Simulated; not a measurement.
# CoPd (R-3m): further runs

One crystal, CoPd, is run at these levels: PBEsol; tasks: single point.

Everything below comes from runs of the program. Logs are shortened: lines on timing, memory, paths and dates and some standing lists are left out, and cuts for length are marked.

### Step 1. The crystal as given

Symmetry: R-3m, No. 166, trigonal system. The conventional cell has a = 2.692 Å, b = 2.692 Å, c = 12.882 Å, α = 90.00°, β = 90.00°, γ = 120.00°. Pd (site symmetry -3m) is surrounded by 6 Co at 2.65 Å and 6 Pd at 2.69 Å. Co (site symmetry -3m) has 6 Pd at 2.65 Å and 6 Co at 2.69 Å as nearest neighbours.

The cell comes from a database or a generator and needn't be the stable form of this composition.

### Step 2. Single point, PBEsol, collinear spin, ferromagnetic start, 12.66 Å³/atom (volume scaled by 0.94)

The input, input.yaml:

```yaml
crystal:
  lattice:
    - [1.3184573326, 0.7612116959, 4.2062637792]
    - [-1.3184573326, 0.7612116959, 4.2062637792]
    - [0.0, -1.5224233917, 4.2062637792]
  atoms:
    - { symbol: Pd, position: [0.5, 0.5, 0.5] }
    - { symbol: Co, position: [0.0, 0.0, 0.0], spin: 2.0 }
kpoints:
  mp_grid: { grid: [11, 11, 11] }
scf:
  occupations: { method: fermi_dirac, width: 0.05 }
hamiltonian:
  xc: pbesol
  pseudopotentials: { kind: all_electron, lapw: { basis_error: 0.0005 } }
magnetization:
  spin_polarized: true
output:
  forces: true
  stress: true
  eigenvalues: true
```

Potentials or basis: all-electron LAPW, scalar-relativistic.

The run is started by

```sh
dft run input.yaml --threads 2 --pin off --max-ram 6144MiB --backend cpu --events-out ev --progress --plain --runs-dir out
```

The program printed:

```text
Warning: RAYON_NUM_THREADS=2 ignored (pool sized by the plan → 2); use --threads N
LAPW: plane waves up to 9.083 Å⁻¹, error target 5.0e-4 eV per atom; small_component_spin mean_spin; Co in spheres of 1.278 Å, 17 of its electrons in bands, Dirac shells []; Pd in spheres of 1.318 Å, 28 of its electrons in bands, Dirac shells [] (how accurate: hamiltonian.pseudopotentials.lapw.basis_error, Limitations)
Engine: dft, x86_64-unknown-linux-gnu
Pseudopotentials: kind: all_electron
Pseudopotential: Pd, LAPW, valence charge 28, lapw/all_electron/scalar/gaussian/Pd, Koelling and Harmon's equation, gaussian nucleus
Pseudopotential: Co, LAPW, valence charge 17, lapw/all_electron/scalar/gaussian/Co, Koelling and Harmon's equation, gaussian nucleus
Functional definition: PBEsol
  exchange = pbesol_x
  correlation = pbesol_c
Crystal: 2 atoms, lattice volume = 25.329 Å³
Basis set: ecut = 314.2940930997169 eV, 325 PW (Γ), FFT grids on a1−a3, a2−a3, a3, exchange–correlation at level 2
Bands: 29, of which v1, the nominal top of the filled ones, is band 23 counted from 1 (22 counted from 0)
Symmetry: 12 space group operations
Space group: R-3m (ITA 166), of the structure as read, at distance tolerance 2.9e-5 Å
Magnetic group: BNS 166.97 (UNI 1327), of the structure as read, at distance tolerance 2.9e-5 Å
k-points: 146 of 1331
Non-local potential: Pd, projectors of the file, none
Non-local potential: Co, projectors of the file, none
Initial density: superposition of atomic densities (chi_scale 0.1, normalization cell)
Starting moments: Σ|m| = 2 μB on 1 of 2 sites
Initial wavefunctions: plane waves of lowest kinetic energy (no species holds an atomic orbital)
Functional: x = pbesol(κ = 0.804, μ = 0.12345679012345678), c = pbesol(β = 0.046)
iter 1 solved again at ethr=4.63e-2 eV; its pass at ethr=1.00e-1 eV (dr2=2.08e1 eV) is discarded
SCF iter   1: F=—  HF=-175128.442416 eV  |F-HF|=—  |Δ(HF+E_count)|=         —  Δρ=1.16e-1 (↑6.43e-2 ↓1.16e-1)  dr2=2.08e1  dr2_m=3.70e-1  M=0.889 μB ∫|m|=0.921 μB  β_m=0.30  ethr=4.63e-2  ⟨swp⟩=2.0  Hψ=54046  notcnv=0
Mixer restart at iter 1: flushing history
preconditioner: auto → Kerker (q_TF=auto, 3.003 Å⁻¹)  [metal: Δε(μ)=0.001 eV  Ē_g=10.397 eV  σ=0.050 eV  W_gap=0.01  n_scr=16 (ndim 8)  ℏωp=32.2 eV  f_vac=0.000  D(μ)=3.59/eV (n_scr^D=60)]
spin=Collinear: Kerker preconditioning applied to the charge; magnetization (m = ρ↑ − ρ↓) channel mixes plain (no charge-response kernel on spin).
iter 2 solved again at ethr=6.61e-4 eV; its pass at ethr=4.63e-2 eV (dr2=2.98e-1 eV) is discarded
SCF iter   2: F=—  HF=-175125.582159 eV  |F-HF|=—  |Δ(HF+E_count)|=    2.86e0  Δρ=2.86e-2 (↑1.30e-2 ↓2.86e-2)  dr2=2.98e-1  dr2_m=6.24e-2  M=2.182 μB ∫|m|=2.272 μB  β_m=0.26  ethr=6.61e-4  ⟨swp⟩=2.6  Hψ=42459  notcnv=0  defer=1
SCF iter   3: F=—  HF=-175124.905836 eV  |F-HF|=—  |Δ(HF+E_count)|=   6.76e-1  Δρ=2.22e-2 (↑1.26e-2 ↓2.22e-2)  dr2=9.04e-1  dr2_m=1.33e-2  M=2.000 μB ∫|m|=2.086 μB  β_m=0.38  ethr=6.61e-4  ⟨swp⟩=2.9  Hψ=25413  notcnv=0
SCF iter   4: F=—  HF=-175124.787026 eV  |F-HF|=—  |Δ(HF+E_count)|=         —  Δρ=1.33e-2 (↑9.15e-3 ↓1.33e-2)  dr2=3.53e-1  dr2_m=7.04e-3  M=2.076 μB ∫|m|=2.191 μB  β_m=0.69  ethr=6.61e-4  ⟨swp⟩=2.1  Hψ=23784  notcnv=0
the basis was enlarged: its passes take 2.3 MiB over the memory plan, 2 of 2 planned eigensolver slots
SCF iter   5: F=—  HF=-175124.729578 eV  |F-HF|=—  |Δ(HF+E_count)|=   5.74e-2  Δρ=4.36e-3 (↑3.87e-3 ↓4.36e-3)  dr2=5.40e-3  dr2_m=2.73e-3  M=2.155 μB ∫|m|=2.326 μB  β_m=0.84  ethr=6.61e-4  ⟨swp⟩=2.4  Hψ=24112  notcnv=0
SCF iter   6: F=—  HF=-175124.719840 eV  |F-HF|=—  |Δ(HF+E_count)|=         —  Δρ=1.27e-3 (↑1.27e-3 ↓1.27e-3)  dr2=1.15e-3  dr2_m=2.43e-4  M=2.161 μB ∫|m|=2.349 μB  β_m=0.84  ethr=1.20e-5  ⟨swp⟩=3.0  Hψ=25072  notcnv=0
Mixer restart at iter 6: flushing history
SCF iter   7: F=—  HF=-175124.721826 eV  |F-HF|=—  |Δ(HF+E_count)|=   1.99e-3  Δρ=1.51e-3 (↑9.67e-4 ↓1.51e-3)  dr2=5.06e-3  dr2_m=2.23e-5  M=2.159 μB ∫|m|=2.347 μB  β_m=0.70  ethr=2.54e-6  ⟨swp⟩=2.7  Hψ=24085  notcnv=0
SCF iter   8: F=—  HF=-175124.720221 eV  |F-HF|=—  |Δ(HF+E_count)|=   1.61e-3  Δρ=1.16e-3 (↑4.77e-4 ↓1.16e-3)  dr2=2.65e-4  dr2_m=1.00e-4  M=2.166 μB ∫|m|=2.355 μB  β_m=0.59  ethr=2.54e-6  ⟨swp⟩=2.7  Hψ=24137  notcnv=0
SCF iter   9: F=—  HF=-175124.720037 eV  |F-HF|=—  |Δ(HF+E_count)|=   1.83e-4  Δρ=4.32e-4 (↑3.23e-4 ↓4.32e-4)  dr2=6.12e-5  dr2_m=1.66e-5  M=2.165 μB ∫|m|=2.355 μB  β_m=0.58  ethr=5.89e-7  ⟨swp⟩=2.1  Hψ=23767  notcnv=0
SCF iter  10: F=—  HF=-175124.719836 eV  |F-HF|=—  |Δ(HF+E_count)|=   2.01e-4  Δρ=1.78e-4 (↑1.78e-4 ↓1.48e-4)  dr2=2.10e-5  dr2_m=3.65e-6  M=2.165 μB ∫|m|=2.354 μB  β_m=0.69  ethr=1.36e-7  ⟨swp⟩=2.3  Hψ=23832  notcnv=0
SCF iter  11: F=—  HF=-175124.719836 eV  |F-HF|=—  |Δ(HF+E_count)|=   5.03e-7  Δρ=4.52e-5 (↑2.91e-5 ↓4.52e-5)  dr2=3.13e-7  dr2_m=2.12e-7  M=2.165 μB ∫|m|=2.355 μB  β_m=0.73  ethr=4.67e-8  ⟨swp⟩=2.0  Hψ=23743  notcnv=0
SCF iter  12: F=—  HF=-175124.719836 eV  |F-HF|=—  |Δ(HF+E_count)|=   6.18e-7  Δρ=5.26e-6 (↑5.26e-6 ↓3.25e-6)  dr2=2.77e-8  dr2_m=1.25e-9  M=2.165 μB ∫|m|=2.355 μB  β_m=0.87  ethr=6.95e-10  ⟨swp⟩=3.0  Hψ=25339  notcnv=0
SCF iter  13: F=-175124.719836 eV  HF=-175124.719836 eV  |F-HF|=8.93e-9  |Δ(HF+E_count)|=   4.63e-9  Δρ=1.93e-6 (↑9.57e-7 ↓1.93e-6)  dr2=2.79e-9  dr2_m=1.84e-10  M=2.165 μB ∫|m|=2.355 μB  ethr=6.15e-11  ⟨swp⟩=2.0  Hψ=23743  notcnv=0
SCF 1 converged in 13 iterations: F = -175124.719836 eV  dr2 = 2.79e-9
SCF converged after 13 iterations
Magnetization: 2.1650 μB (23.5825 up, 21.4175 down)
Absolute magnetization: 2.3546 μB (∫|ρ↑−ρ↓|)
Spin contamination: 0.0545 ħ² per cell (⟨S²⟩ above its minimum at these occupations)
Per-site moments (μB) at R_I (Å): [(0.3086055992338359, 1.3184573129318167), (1.9228668394112063, 1.2778740464924356)]
Free energy (F): -175124.719836 eV
Harris-Foulkes:  -175124.719836 eV  (|F-HF|=8.93e-9)
Internal energy: -175124.704196 eV  (E = F + TS)
E sigma→0 (E₀):  -175124.712016 eV
Entropy (-TS):   -0.015640 eV (-7.820 meV/atom)
Fermi energy:    20.984050 eV
--- Per-component energies (eV) ---
  E_band       = -3372.498736
  E_kinetic    = 181660.610444
  E_xc         = -5446.723627
  E_electrostatic = -351338.591013  (all electrons and nuclei)
  E_smearing   = -0.015640  (= −TS)
  E_closure    = 0.000000  (closes the sum)
  E_atoms      = -175111.487185  (free atoms, spherical and without spin; not in F)
  Σ components = -175124.719836   (vs F -175124.719836, Δ=0.00e0)
  Basis errors (estimates in eV, not in F): energy 1.1e-4 per atom: plane waves 9.4e-5 (4.8e-5 summed), levels above the bands 1.1e-104, relativity 1.5e-8, radial functions 1.7e-5, core shells 2.1e-7; eigenvalues (radial functions only) 6.1e-7; not estimated: angular momenta, meshes, grids; target (lapw.basis_error) 5.0e-4; muffin-tin radii Co 1.278 Å, Pd 1.318 Å
--- Forces (eV/Å), atoms counted from 1 ---
  atom   1  Pd     0.00000000    -0.00000000     0.00000000
  atom   2  Co     0.00000000     0.00000000     0.00000000
  max |Σ_I F_I| component: 1.05e-29 eV/Å
--- Stress (GPa, compression-positive) ---
        1.197720       0.000000       0.000000
       -0.000000       1.197720       0.000000
        0.000000       0.000000       2.791176
  P = ⅓ Tr σ = 1.7289 GPa (17.289 kbar)
--- Band table (eV; the first three rows and the last of 292) ---
  k-point 0 ↑: bands = ["-304.1093", "-304.0773", "-304.0773", "-304.0389", "-304.0389", "-74.9247", "-63.8675", "-38.4117", "-38.2112", "-38.2112", "-29.6747", "-29.3240", "-29.3240", "12.4645", "14.9562", "17.3093", "17.3093", "18.0012", "18.0012", "18.0611", "19.2061", "19.2061", "20.2335", "20.2335", "21.1709", "27.7825", "38.0256", "40.2341", "41.9712"]
  k-point 1 ↑: bands = ["-304.1093", "-304.0773", "-304.0773", "-304.0389", "-304.0389", "-74.9234", "-63.8624", "-38.4101", "-38.2215", "-38.2138", "-29.6699", "-29.3641", "-29.3336", "12.7488", "15.1611", "17.1725", "17.4870", "17.8443", "18.0736", "18.1284", "19.1113", "19.2415", "19.2889", "20.1665", "22.3890", "27.8678", "38.0850", "39.7344", "40.6438"]
  k-point 2 ↑: bands = ["-304.1093", "-304.0773", "-304.0773", "-304.0389", "-304.0389", "-74.9199", "-63.8487", "-38.4060", "-38.2490", "-38.2206", "-29.6567", "-29.4708", "-29.3594", "13.5417", "15.6578", "16.9070", "17.3591", "17.9201", "18.2453", "18.3096", "18.4478", "18.9660", "19.3732", "19.9905", "24.0236", "28.2429", "35.7216", "38.9538", "40.0938"]
  k-point 145 ↓: bands = ["-304.0302", "-304.0088", "-304.0088", "-303.9820", "-303.9820", "-72.6362", "-63.5837", "-36.1389", "-36.0073", "-35.9986", "-29.3535", "-29.1011", "-29.0705", "14.5971", "15.0113", "17.3030", "17.5810", "17.9818", "18.9583", "19.5033", "20.2152", "20.2865", "20.4210", "21.2714", "21.4089", "35.1357", "37.2204", "38.7255", "40.3454"]
```

Wall time 3.5 min (2 threads of Intel Xeon at 2.50GHz (Skylake/Cascade Lake), shared host); peak memory 0.97 GiB.

What came out:

- Free energy: -175124.7198 eV
- Pressure: 1.7 GPa
- Band gap on the k mesh: none (metal or under the smearing width)
- Net moment: 2.17 μB per cell
- Absolute moment: 2.35 μB per cell
- Site moments: Pd +0.31; Co +1.92 μB

### Step 3. Single point, PBEsol, collinear spin, ferromagnetic start, 12.93 Å³/atom (volume scaled by 0.96)

input.yaml, as its differences from that of step 2:

```diff
@@ -2,5 +2,5 @@
   lattice:
-    - [1.3184573326, 0.7612116959, 4.2062637792]
-    - [-1.3184573326, 0.7612116959, 4.2062637792]
-    - [0.0, -1.5224233917, 4.2062637792]
+    - [1.3277425493, 0.7665725182, 4.2358863311]
+    - [-1.3277425493, 0.7665725182, 4.2358863311]
+    - [0.0, -1.5331450365, 4.2358863311]
   atoms:
```

Potentials or basis: all-electron LAPW, scalar-relativistic.

The run is started by

```sh
dft run input.yaml --threads 2 --pin off --max-ram 6144MiB --backend cpu --events-out ev --progress --plain --runs-dir out
```

Run time: 3.4 min. Hardware: 2 threads of Intel Xeon at 2.50GHz (Skylake/Cascade Lake), shared host; peak memory 1 GiB.

Results (log left out):

| Item | Value |
| --- | --- |
| Free energy | -175124.7180 eV |
| Pressure | -2.7 GPa |
| Band gap on the k mesh | none (metal or under the smearing width) |
| Net moment | 2.17 μB per cell |
| Absolute moment | 2.37 μB per cell |
| Site moments | Pd +0.30; Co +1.94 μB |

### Step 4. Single point, PBEsol, collinear spin, ferromagnetic start, 13.20 Å³/atom (volume scaled by 0.98)

input.yaml, as its differences from that of step 3:

```diff
@@ -2,5 +2,5 @@
   lattice:
-    - [1.3277425493, 0.7665725182, 4.2358863311]
-    - [-1.3277425493, 0.7665725182, 4.2358863311]
-    - [0.0, -1.5331450365, 4.2358863311]
+    - [1.3368996838, 0.7718593923, 4.2651002635]
+    - [-1.3368996838, 0.7718593923, 4.2651002635]
+    - [0.0, -1.5437187847, 4.2651002635]
   atoms:
```

The run is started by

```sh
dft run input.yaml --threads 2 --pin off --max-ram 6144MiB --backend cpu --events-out ev --progress --plain --runs-dir out
```

It took 3.2 min on 2 threads of Intel Xeon at 2.50GHz (Skylake/Cascade Lake), shared host; peak memory 1 GiB.

It converged, with:

```yaml
Free_energy: -175124.7021 eV
Pressure: -6.6 GPa
Band_gap_on_the_k_mesh: none (metal or under the smearing width)
Net_moment: 2.18 μB per cell
Absolute_moment: 2.38 μB per cell
Site_moments: Pd +0.29; Co +1.95 μB
```

### Step 5. Single point, PBEsol, collinear spin, ferromagnetic start, 13.47 Å³/atom

input.yaml, as its differences from that of step 4:

```diff
@@ -2,5 +2,5 @@
   lattice:
-    - [1.3368996838, 0.7718593923, 4.2651002635]
-    - [-1.3368996838, 0.7718593923, 4.2651002635]
-    - [0.0, -1.5437187847, 4.2651002635]
+    - [1.3459330638, 0.7770748167, 4.2939193827]
+    - [-1.3459330638, 0.7770748167, 4.2939193827]
+    - [0.0, -1.5541496334, 4.2939193827]
   atoms:
```

The run is started by

```sh
dft run input.yaml --threads 2 --pin off --max-ram 6144MiB --backend cpu --events-out ev --progress --plain --runs-dir out
```

Run time: 3.3 min. Hardware: 2 threads of Intel Xeon at 2.50GHz (Skylake/Cascade Lake), shared host; peak memory 0.97 GiB.

The run converged. Its results:

| Property | Result |
| --- | --- |
| Free energy | -175124.6738 eV |
| Pressure | -10.1 GPa |
| Band gap on the k mesh | none (metal or under the smearing width) |
| Net moment | 2.19 μB per cell |
| Absolute moment | 2.39 μB per cell |
| Site moments | Pd +0.29; Co +1.97 μB |

### Step 6. Single point, PBEsol, collinear spin, ferromagnetic start, 13.74 Å³/atom (volume scaled by 1.02)

input.yaml, as its differences from that of step 5:

```diff
@@ -2,5 +2,5 @@
   lattice:
-    - [1.3459330638, 0.7770748167, 4.2939193827]
-    - [-1.3459330638, 0.7770748167, 4.2939193827]
-    - [0.0, -1.5541496334, 4.2939193827]
+    - [1.3548467876, 0.7822211575, 4.3223567636]
+    - [-1.3548467876, 0.7822211575, 4.3223567636]
+    - [0.0, -1.564442315, 4.3223567636]
   atoms:
```

Potentials or basis: all-electron LAPW, scalar-relativistic.

The run is started by

```sh
dft run input.yaml --threads 2 --pin off --max-ram 6144MiB --backend cpu --events-out ev --progress --plain --runs-dir out
```

It took 3.1 min on 2 threads of Intel Xeon at 2.50GHz (Skylake/Cascade Lake), shared host; peak memory 1 GiB.

Results (log left out):

* Free energy: -175124.6346 eV
* Pressure: -13.1 GPa
* Band gap on the k mesh: none (metal or under the smearing width)
* Net moment: 2.19 μB per cell
* Absolute moment: 2.40 μB per cell
* Site moments: Pd +0.28; Co +1.98 μB

### Step 7. Single point, PBEsol, collinear spin, ferromagnetic start, 14.01 Å³/atom (volume scaled by 1.04)

input.yaml, as its differences from that of step 6:

```diff
@@ -2,5 +2,5 @@
   lattice:
-    - [1.3548467876, 0.7822211575, 4.3223567636]
-    - [-1.3548467876, 0.7822211575, 4.3223567636]
-    - [0.0, -1.564442315, 4.3223567636]
+    - [1.3636447405, 0.787300658, 4.3504248018]
+    - [-1.3636447405, 0.787300658, 4.3504248018]
+    - [0.0, -1.574601316, 4.3504248018]
   atoms:
```

The run is started by

```sh
dft run input.yaml --threads 2 --pin off --max-ram 6144MiB --backend cpu --events-out ev --progress --plain --runs-dir out
```

Wall time 3.5 min (2 threads of Intel Xeon at 2.50GHz (Skylake/Cascade Lake), shared host); peak memory 0.96 GiB.

The run converged. Its results:

* Free energy: -175124.5859 eV
* Pressure: -15.8 GPa
* Band gap on the k mesh: none (metal or under the smearing width)
* Net moment: 2.19 μB per cell
* Absolute moment: 2.41 μB per cell
* Site moments: Pd +0.27; Co +1.99 μB

### Step 8. Single point, PBEsol, collinear spin, ferromagnetic start, 14.28 Å³/atom (volume scaled by 1.06)

input.yaml, as its differences from that of step 7:

```diff
@@ -2,5 +2,5 @@
   lattice:
-    - [1.3636447405, 0.787300658, 4.3504248018]
-    - [-1.3636447405, 0.787300658, 4.3504248018]
-    - [0.0, -1.574601316, 4.3504248018]
+    - [1.37233061, 0.7923154471, 4.378135261]
+    - [-1.37233061, 0.7923154471, 4.378135261]
+    - [0.0, -1.5846308942, 4.378135261]
   atoms:
```

The run is started by

```sh
dft run input.yaml --threads 2 --pin off --max-ram 6144MiB --backend cpu --events-out ev --progress --plain --runs-dir out
```

It took 3 min on 2 threads of Intel Xeon at 2.50GHz (Skylake/Cascade Lake), shared host; peak memory 0.98 GiB.

Results (log left out):

- Free energy: -175124.5287 eV
- Pressure: -18.1 GPa
- Band gap on the k mesh: none (metal or under the smearing width)
- Net moment: 2.20 μB per cell
- Absolute moment: 2.42 μB per cell
- Site moments: Pd +0.26; Co +2.01 μB

### Step 9. For comparison

An earlier run on the cell as given: functional PBEsol; potentials or basis all-electron LAPW, scalar-relativistic; cutoff 280 eV (chosen from the basis error); basis error allowed 0.001 eV/atom; k mesh 11 × 11 × 11; occupations fermi-dirac, width 0.05 eV; collinear spin, ferromagnetic start; starting moments [0.0, 2.0] μB.

* Pressure: -10.1 GPa
* Band gap on the k mesh: none (metal or under the smearing width)
* Net moment: 2.19 μB per cell
* Absolute moment: 2.39 μB per cell
* Site moments: Pd +0.29; Co +1.97 μB
